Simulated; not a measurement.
NbPd3: the effect of functional

Crystal: NbPd3.

```
CELL_PARAMETERS angstrom
-1.93500 1.93500 3.98000
1.93500 -1.93500 3.98000
1.93500 1.93500 -3.98000
ATOMIC_POSITIONS crystal
Pd 0.50000 0.50000 0.00000
Pd 0.25000 0.75000 0.50000
Pd 0.75000 0.25000 0.50000
Nb 0.00000 0.00000 0.00000
```

Alike in all runs:

| Property | Result |
| --- | --- |
| Program | unnamed code |
| Task | band structure |
| Potentials or basis | all-electron LAPW, scalar-relativistic |
| Cutoff | 251 eV (chosen from the basis error) |
| Basis error allowed | 0.002 eV/atom |
| k mesh | 10 × 10 × 10 |
| Occupations | fermi-dirac, width 0.05 eV |
| Spin | no spin polarisation |

```csv
functional,pressure (GPa)
PBEsol,?
LDA,-4.4
r2SCAN,5.6
```

What does the run with functional PBEsol give?

Pressure 1.0 GPa.

Run times: 3 timed runs behind this (inputs of 4 atoms) took 98 s to 1.9 min of wall time each, on 2 threads of Arm Neoverse V2. The hosts were shared, so the times are rough. The program was a development build.
